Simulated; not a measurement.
# Relativistic treatment of SbAs

```
Sb As
1.0
     2.01275    1.16206    3.61233
    -2.01275    1.16206    3.61233
     0.00000   -2.32412    3.61233
Sb As
1 1
Direct
  0.50000 0.50000 0.50000
  0.00000 0.00000 0.00000
```

Atom numbers follow the list: Sb1, As2.

The conventional cell has a = 4.025 Å, b = 4.025 Å, c = 10.837 Å, α = 90.00°, β = 90.00°, γ = 120.00°. Around Sb (atom 1) lie 6 As at 2.94 Å. As (atom 2) has 6 Sb at 2.94 Å as nearest neighbours.

The geometry is COD entry 9001315, unchecked; take it as a test cell.

One fixed cell is solved with PBE by LAPW (all electrons) under different relativistic treatments. Pressure is positive in compression.

Settings: a Γ-centred 10×10×10 k mesh, Fermi–Dirac smearing of 0.05 eV, basis error target 0.5 meV/atom, no spin polarisation.

| setting | P (GPa) |
| --- | --- |
| scalar-relativistic | -1.09 |
| non-relativistic | ? |
| with spin–orbit coupling | ? |
| scalar-relativistic, point nuclei | -1.09 |
| scalar-relativistic, inner shells corrected to Dirac | -1.09 |

(1) What belongs in the row "with spin–orbit coupling", column "P (GPa)"?

(2) Give the missing entry: row "non-relativistic", column "P (GPa)".

Answers

(1) -1.00.

(2) -1.13.

Timing: 5 timed runs behind this (inputs of 2 atoms) needed 16 s to 3.5 min of wall time each (median 21 s), on one thread (processor not recorded). The program was a development build.
